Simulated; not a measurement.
A 6-atom cell of CaBr2 started from a crystallographic database, relaxed with r2SCAN, was run under altered settings. All numbers are computed, without spin polarisation but where a row says otherwise.

```yaml
crystal:
  lattice:
    - [6.59491, 0.00000, 0.00000]
    - [0.00000, 6.92967, 0.00000]
    - [0.00000, 0.00000, 4.33913]
  atoms:
    - { symbol: Ca, position: [0.00000, 0.00000, 0.00000] }
    - { symbol: Ca, position: [0.50000, 0.50000, 0.50000] }
    - { symbol: Br, position: [0.26424, 0.33717, 0.00000] }
    - { symbol: Br, position: [0.73576, 0.66283, 0.00000] }
    - { symbol: Br, position: [0.76424, 0.16283, 0.50000] }
    - { symbol: Br, position: [0.23576, 0.83717, 0.50000] }
```

The base run's other keys:
```yaml
kpoints:
  mp_grid: { grid: [4, 4, 4] }
hamiltonian:
  xc: pbesol
scf:
  occupations: { method: fixed }
  n_extra_bands: 5
```

It takes 6 iterations with 3871 plane waves at 420 eV and 27 k points, and leaves a mean stress of -0.91 GPa. The gap over this mesh is 4.535 eV. It ran on 4 threads of Arm Neoverse N1 (shared host).

Outcomes, with energy and stress as changes against the base:
```tsv
setting	outcome	ΔF (meV/atom)	Δ mean stress (GPa)	gap on the mesh (eV)	iterations	wall time
scf.occupations: cold 0.2	converged	0.0	0.00	4.535	6	5.2 s
kpoints.mp_grid.grid: [2, 2, 2]	converged	+19.2	+0.20	4.529	6	1.7 s
accuracy: high	converged	0.0	0.00	4.535	9	6.3 s
scf.convergence.dr2_threshold: 1e-12	converged	0.0	0.00	4.535	10	6.8 s
scf.occupations: tetrahedron	converged, warned	0.0	–	4.535	6	5.1 s
kpoints.mp_grid.grid: [5, 5, 5]	converged	-0.2	0.00	4.535	6	5.5 s
hamiltonian.dispersion: d3bj	converged	-222	-1.10	4.535	6	5.5 s
scf.mixing.preconditioner: resta	converged	0.0	0.00	4.535	6	5.5 s
basis.ecutwfc: 500	converged	-0.6	0.00	4.535	6	6.2 s
scf.eigensolver.kind: dense	refused	–	–	–	–	0.26 s
```
A dash marks a value that wasn't obtained or can't be compared. Stress is positive in compression. The base took 5.5 s.

- kpoints.mp_grid.grid: [2, 2, 2]. The free energy moves by +19.2 meV an atom, the mean stress by +0.20 GPa (single components by up to 0.8) and the gap on the mesh by -0.007 eV (to 4.529). The mesh is too coarse.
- scf.occupations: tetrahedron. Energy, stress and gap stay within 1 meV an atom, 0.1 GPa and 0.005 eV of the base. Warned: band table not solved further, tetrahedron derivatives may miss energy slope.
- hamiltonian.dispersion: d3bj. The free energy moves by -222 meV an atom, the mean stress by -1.10 GPa and the gap on the mesh by 0.000 eV (to 4.535). A pairwise correction adds to energy, forces and stress after the SCF and leaves the bands alone.
- scf.eigensolver.kind: dense. The program doesn't start. Error: memory limit exceeded: the `scf loop` phase needs 11.37 GiB against the run's memory maximum of 4.50 GiB; largest carriers: dense eigenproblem matrices 6.05 GiB, dense eigenproblem work in flight 4.63 GiB, unmodelled-tail allowance 0.36 GiB, projector tables 0.17 GiB, projector lines and product scratch 0.05 GiB […]

Within 1 meV an atom, 0.1 GPa and 0.005 eV of the base stay: scf.occupations: cold 0.2; accuracy: high; scf.convergence.dr2_threshold: 1e-12; scf.occupations: tetrahedron; kpoints.mp_grid.grid: [5, 5, 5]; scf.mixing.preconditioner: resta; basis.ecutwfc: 500.

The runs are scalar-relativistic, without spin-orbit coupling.
